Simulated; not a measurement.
# CuCl: stress in a strained cell

Aim: deform CuCl (equal xy, yz and zx engineering shear strains of -2 %) and compute stress, forces and field gradients with LAPW, PAW and all-electron datasets made for the crystal.

Computed with an electronic-structure code (DFT LDA, scalar-relativistic, unless a step's input says otherwise).

## 1. Starting point

Symmetry: F-43m, No. 216, cubic system. Conventional cell: a = 5.420 Å, b = 5.420 Å, c = 5.420 Å, α = 90.00°, β = 90.00°, γ = 90.00°. Cu (site symmetry -43m) is surrounded by 4 Cl at 2.35 Å. Cl (site symmetry -43m) has 4 Cu at 2.35 Å as nearest neighbours.

As a file:

```
CELL_PARAMETERS angstrom
0.00000 2.71010 2.71010
2.71010 0.00000 2.71010
2.71010 2.71010 0.00000
ATOMIC_POSITIONS crystal
Cu 0.00000 0.00000 0.00000
Cl 0.75000 0.75000 0.75000
```

Atoms are numbered in the order of the input: Cu1, Cl2.

## 2. The deformed structure

Space group F-43m before, R3m after.

## 3. Full-potential LAPW

Contents of input.yaml:

```yaml
crystal:
  lattice:
    - [-0.054202, 2.682999, 2.682999]
    - [2.682999, -0.054202, 2.682999]
    - [2.682999, 2.682999, -0.054202]
  atoms:
    - { symbol: Cu, position: [0.0, 0.0, 0.0] }
    - { symbol: Cl, position: [0.75, 0.75, 0.75] }
kpoints:
  mp_grid: { grid: [13, 13, 13] }
  band_path:
    path:
      - [0.0, 0.0, 0.0]
      - [0.5, 0.5, 0.5]
      - [0.2551801333, 0.5, 0.7448198667]
      - [-0.2551801333, 0.2551801333, 0.5]
      - [0.0, 0.0, 0.5]
      - [0.0, 0.0, 0.0]
      - [-0.3775900666, 0.0, 0.3775900666]
      - [0.0, 0.3775900666, 0.6224099334]
      - [0.0, 0.5, 0.5]
    npoints: 5
scf:
  occupations: { method: fermi_dirac, width: 0.05 }
hamiltonian:
  xc: lda
  pseudopotentials: { kind: all_electron, lapw: { basis_error: 0.00025 } }
output:
  forces: true
  stress: true
  eigenvalues: true
```

Run with:

```console
$ dft run input.yaml --threads 1 --pin off --max-ram 3072MiB --backend cpu --events-out ev --progress --plain --runs-dir out
```

Output, cut to the lines that bear on the results:

```text
LAPW: plane waves up to 9.529 Å⁻¹, error target 2.5e-4 eV per atom; small_component_spin mean_spin; Cl in spheres of 1.030 Å, 15 of its electrons in bands, Dirac shells []; Cu in spheres of 1.270 Å, 19 of its electrons in bands, Dirac shells []
[...]
Pseudopotentials: kind: all_electron
Pseudopotential: Cu, LAPW, valence charge 19, Koelling and Harmon's equation, gaussian nucleus
Pseudopotential: Cl, LAPW, valence charge 15, Koelling and Harmon's equation, gaussian nucleus
Functional definition: SPW92
[...]
Crystal: 2 atoms, lattice volume = 39.797 Å³
Basis set: ecut = 345.9587416645565 eV, 585 PW (Γ), exchange–correlation at level 2
Bands: 21, of which v1, the nominal top of the filled ones, is band 17 counted from 1 (16 counted from 0)
Symmetry: 6 space group operations
Space group: R3m (ITA 160), of the structure as read, at distance tolerance 3.4e-5 Å
k-points: 231 of 2197 (time reversal used)
[...]
SCF iter   1: F=—  HF=-57488.532664 eV  |F-HF|=—  |Δ(HF+E_count)|=         —  Δρ=2.36e-2  dr2=2.95e-1  ethr=8.63e-4  ⟨swp⟩=2.0  Hψ=33398  notcnv=0
[...]
the basis was enlarged: its passes take 150.0 KiB over the memory plan, 1 of 1 planned eigensolver slots
[...]
SCF iter   8: F=-57488.292246 eV  HF=-57488.292246 eV  |F-HF|=1.81e-9  |Δ(HF+E_count)|=   5.41e-9  Δρ=1.60e-6  dr2=1.03e-9  ethr=9.01e-11  ⟨swp⟩=3.0  Hψ=14073  notcnv=0
[...]
NSCF: frozen V_eff on 41 k-points
SCF converged after 8 iterations
Free energy (F): -57488.292246 eV
[...]
E sigma→0 (E₀):  -57488.292219 eV
Entropy (-TS):   -0.000053 eV (-0.027 meV/atom)
Fermi energy:    7.491972 eV
[...]
--- Forces (eV/Å), atoms counted from 1 ---
  atom   1  Cu     0.03656626     0.03656626     0.03656626
  atom   2  Cl    -0.03656763    -0.03656763    -0.03656763
[...]
--- Stress (GPa, compression-positive) ---
       -6.471876       0.683431       0.683431
        0.683431      -6.471876       0.683431
        0.683431       0.683431      -6.471876
  P = ⅓ Tr σ = -6.4719 GPa (-64.719 kbar)
--- Band table (eV; the first three rows and the last of 231) ---
  k-point 0: bands = ["-239.2735", "-179.1687", "-179.1687", "-179.1671", "-103.0635", "-60.9354", "-60.9309", "-60.9309", "-9.5997", "2.3729", "2.3808", "2.3808", "5.6680", "5.6680", "7.1847", "7.1847", "7.2271", "7.6010", "13.6614", "13.6614", "14.0927"]
[...]
```

Run time: 97 s. Hardware: 1 thread of Arm Neoverse V2, shared host; peak memory 0.7 GiB.

Read from it: pressure -6.47 GPa; gap 0.37 eV, direct at Γ; largest force 0.063 eV/Å.

## 4. PAW on the default files

Contents of input.yaml:

```yaml
crystal:
  lattice:
    - [-0.054202, 2.682999, 2.682999]
    - [2.682999, -0.054202, 2.682999]
    - [2.682999, 2.682999, -0.054202]
  atoms:
    - { symbol: Cu, position: [0.0, 0.0, 0.0] }
    - { symbol: Cl, position: [0.75, 0.75, 0.75] }
kpoints:
  mp_grid: { grid: [13, 13, 13] }
scf:
  occupations: { method: fermi_dirac, width: 0.05 }
hamiltonian:
  xc: lda
  pseudopotentials: { kind: paw }
output:
  forces: true
  stress: true
  eigenvalues: true
  efg: { contact_densities: true }
```

Run with:

```console
$ dft run input.yaml --threads 1 --pin off --max-ram 3072MiB --backend cpu --events-out ev --progress --plain --runs-dir out
```

Output, cut to the lines that bear on the results:

```text
[...]
Pseudopotentials: kind: paw
Pseudopotential: Cu, paw, valence charge 19, recommended cutoff 420 eV (normal)
Pseudopotential: Cl, paw, valence charge 7, recommended cutoff 420 eV (normal)
Functional definition: SPW92
[...]
Crystal: 2 atoms, lattice volume = 39.797 Å³
Basis set: ecut = 420 eV, 773 PW (Γ)
Bands: 17, of which v1, the nominal top of the filled ones, is band 13 counted from 1 (12 counted from 0)
Symmetry: 6 space group operations
Space group: R3m (ITA 160), of the structure as read, at distance tolerance 3.4e-5 Å
k-points: 231 of 2197 (time reversal used)
[...]
SCF iter   1: F=—  HF=-7600.474370 eV  |F-HF|=—  |Δ(HF+E_count)|=         —  Δρ=1.60e-2  dr2=5.65e-2  ethr=1.77e-3  ⟨swp⟩=5.5  Hψ=19959  notcnv=0
[...]
  atom   1  Cu     0.03642435     0.03642435     0.03642435
  atom   2  Cl    -0.03642505    -0.03642505    -0.03642505
[...]
--- Stress (GPa, compression-positive) ---
       -6.487114       0.684632       0.684632
        0.684632      -6.487114       0.684632
        0.684632       0.684632      -6.487114
  P = ⅓ Tr σ = -6.4871 GPa (-64.871 kbar)
--- PAW observables at the nuclei: V_zz in 10²¹ V/m², potentials from the cell's mean, atoms counted from 1 ---
  atom   1  Cu V_zz =    -0.631023   η = 0.0000   by run symmetry: allowed
            electrostatic potential = -3753.603037 V   contact ρ = 146754.487856 e/Å³
  atom   2  Cl V_zz =    -0.278748   η = 0.0000   by run symmetry: allowed
            electrostatic potential = -1774.431123 V   contact ρ = 23905.286814 e/Å³
--- Band table (eV; the first three rows and the last of 231) ---
  k-point 0: bands = ["-103.3908", "-61.2599", "-61.2549", "-61.2549", "-9.9334", "2.0483", "2.0560", "2.0560", "5.3446", "5.3446", "6.8614", "6.8614", "6.9036", "7.2723", "13.3334", "13.3334", "13.7643"]
[...]
```

Wall time 14 s (1 thread of Arm Neoverse V2, shared host); peak memory 0.46 GiB.

Read from it: pressure -6.49 GPa; gap on the k mesh 0.37 eV (an odd mesh misses the zone boundary); largest force 0.063 eV/Å; Vzz Cu1 -0.63 (η = 0.00), Cl2 -0.28 (η = 0.00) (10²¹ V/m²).

## 5. All-electron PAW on datasets made for the crystal

Changes to input.yaml since step 4:

```diff
@@ -14,3 +14,3 @@
   xc: lda
-  pseudopotentials: { kind: paw }
+  pseudopotentials: { kind: all_electron, datasets: crystal }
 output:
```

Run with:

```console
$ dft run input.yaml --threads 1 --pin off --max-ram 3072MiB --backend cpu --events-out ev --progress --plain --runs-dir out
```

Output, cut to the lines that bear on the results:

```text
[...]
Pseudopotentials: kind: all_electron
Pseudopotential: Cu, paw, valence charge 19, recommended cutoff 300 eV (normal), Koelling and Harmon's equation, gaussian nucleus
Pseudopotential: Cl, paw, valence charge 7, recommended cutoff 300 eV (normal), Koelling and Harmon's equation, gaussian nucleus
Functional definition: SPW92
[...]
Crystal: 2 atoms, lattice volume = 39.797 Å³
Basis set: ecut = 300 eV, 495 PW (Γ)
Bands: 13, of which v1, the nominal top of the filled ones, is band 9 counted from 1 (8 counted from 0)
Symmetry: 6 space group operations
Space group: R3m (ITA 160), of the structure as read, at distance tolerance 3.4e-5 Å
k-points: 231 of 2197 (time reversal used)
[...]
SCF iter   1: F=—  HF=-57488.550734 eV  |F-HF|=—  |Δ(HF+E_count)|=         —  Δρ=4.84e-2  dr2=9.74e-1  ethr=5.78e-3  ⟨swp⟩=2.8  Hψ=17238  notcnv=0
[...]
  atom   1  Cu     0.03656759     0.03656759     0.03656759
  atom   2  Cl    -0.03656052    -0.03656052    -0.03656052
[...]
--- Stress (GPa, compression-positive) ---
       -6.472380       0.683391       0.683391
        0.683391      -6.472380       0.683391
        0.683391       0.683391      -6.472380
  P = ⅓ Tr σ = -6.4724 GPa (-64.724 kbar)
  It holds what live shells' own plane waves past their cutoff add
--- PAW observables at the nuclei: V_zz in 10²¹ V/m², potentials from the cell's mean, atoms counted from 1 ---
  atom   1  Cu V_zz =    -0.629947   η = 0.0000   by run symmetry: allowed
            electrostatic potential = -3750.561452 V   contact ρ = 146823.683773 e/Å³
  atom   2  Cl V_zz =    -0.281679   η = 0.0000   by run symmetry: allowed
            electrostatic potential = -1771.294809 V   contact ρ = 23929.686550 e/Å³
--- Band table (eV; the first three rows and the last of 231) ---
  k-point 0: bands = ["-9.5996", "2.3729", "2.3807", "2.3807", "5.6678", "5.6678", "7.1845", "7.1845", "7.2269", "7.6010", "13.6614"]
[...]
```

Run time: 51 s. Hardware: 1 thread of Arm Neoverse V2, shared host; peak memory 1 GiB.

In short: pressure -6.47 GPa; gap on the k mesh 0.37 eV (an odd mesh misses the zone boundary); largest force 0.063 eV/Å; Vzz Cu1 -0.63 (η = 0.00), Cl2 -0.28 (η = 0.00) (10²¹ V/m²).

## 6. Side by side

Stress (GPa, compression positive):

| method | xx | yy | zz | yz | xz | xy |
| --- | --- | --- | --- | --- | --- | --- |
| LAPW | -6.47 | -6.47 | -6.47 | 0.68 | 0.68 | 0.68 |
| PAW | -6.49 | -6.49 | -6.49 | 0.68 | 0.68 | 0.68 |
| crystal datasets | -6.47 | -6.47 | -6.47 | 0.68 | 0.68 | 0.68 |

Forces (eV/Å):

| atom | LAPW x | LAPW y | LAPW z | PAW x | PAW y | PAW z | crystal datasets x | crystal datasets y | crystal datasets z |
| --- | --- | --- | --- | --- | --- | --- | --- | --- | --- |
| Cu1 | 0.037 | 0.037 | 0.037 | 0.036 | 0.036 | 0.036 | 0.037 | 0.037 | 0.037 |
| Cl2 | -0.037 | -0.037 | -0.037 | -0.036 | -0.036 | -0.036 | -0.037 | -0.037 | -0.037 |

| method | pressure (GPa) | gap on the k mesh (eV) | largest force (eV/Å) | Vzz Cu1 (10²¹ V/m²) | Vzz Cl2 (10²¹ V/m²) | SCF cycles, all passes |
| --- | --- | --- | --- | --- | --- | --- |
| LAPW | -6.47 | 0.37 | 0.063 | – | – | 8 |
| PAW | -6.49 | 0.37 | 0.063 | -0.63 | -0.28 | 7 |
| crystal datasets | -6.47 | 0.37 | 0.063 | -0.63 | -0.28 | 9 |

## 7. Outcome

| quantity | value |
| --- | --- |
| pressure | LAPW -6.47, PAW -6.49, crystal datasets -6.47 GPa |
| largest shear or deviatoric stress (LAPW) | 0.68 GPa |

**Reading.** The largest part of the stress beyond the pressure is 0.68 GPa in size; the atoms are carried along and not relaxed. No run of the undeformed cell stands beside it, so the pressure holds what the given cell had before the change. PAW: stress within 0.02 GPa of LAPW, forces within 1 meV/Å. Crystal datasets: stress within 0.01 GPa of LAPW, forces within 1 meV/Å.
